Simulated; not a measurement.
Cu and its substituted relatives

Method: DFT PBEsol, scalar-relativistic, plane waves, PAW. Settings: 420 eV cutoff, 20×20×20 k-mesh, Gaussian smearing of 0.10 eV, no spin polarisation.

Starting point, cell and atoms relaxed:

```cif
data_structure
_symmetry_space_group_name_H-M 'Fm-3m'
_symmetry_Int_Tables_number 225
_cell_length_a 3.5634
_cell_length_b 3.5634
_cell_length_c 3.5634
_cell_angle_alpha 90.000
_cell_angle_beta 90.000
_cell_angle_gamma 90.000
_cell_volume 45.25
loop_
_atom_site_label
_atom_site_type_symbol
_atom_site_symmetry_multiplicity
_atom_site_Wyckoff_symbol
_atom_site_fract_x
_atom_site_fract_y
_atom_site_fract_z
_atom_site_occupancy
Cu1 Cu 4 a 0.00000 0.00000 0.00000 1
```

Each substitution replaces an element on all its sites; cell and atoms are then relaxed within the symmetry of the start. The crystals needn't be the stable forms of their compositions. Mesh and smearing follow each crystal's size and gap, and collinear spin was kept, from parallel moments, in Fe alone; the others ran without spin polarisation.

Energies of formation count from the elements' standard states in the same functional (gases as molecules, bromine and mercury as crystals, carbon as graphite, phosphorus as black phosphorus), at zero temperature and without zero-point motion.

(1) Rank these by volume per atom, smallest first.
A. Sn (Cu→Sn)
B. Fe (Cu→Fe)
C. Mg (Cu→Mg)
D. Na (Cu→Na)
E. Sr (Cu→Sr)
F. Cd (Cu→Cd)
G. Cu (the start)

(2) Rank them by formation energy in this structure, most negative first. Some lie within 10 meV/atom of each other, which is a tie at this accuracy.
A. Cd (Cu→Cd)
B. Mg (Cu→Mg)
C. Na (Cu→Na)
D. Sn (Cu→Sn)
E. Fe (Cu→Fe)
F. Cu (the start)
G. Sr (Cu→Sr)

Answers

(1) B (9.88 Å³), G (11.31 Å³), F (20.96 Å³), C (22.68 Å³), A (26.49 Å³), D (36.42 Å³), E (51.84 Å³).

(2) C (-0.002 eV/atom), F (-0.001 eV/atom), G (0.000 eV/atom), B (0.014 eV/atom), A (0.016 eV/atom), D (0.027 eV/atom), E (0.058 eV/atom).

Run times: 14 of the runs behind this took 0.89 to 24 s of wall time each (median 6 s), on 1 to 4 threads of Intel Xeon Platinum 8259CL (Skylake/Cascade Lake), where recorded. Some hosts were shared with other jobs. The program was a development build.
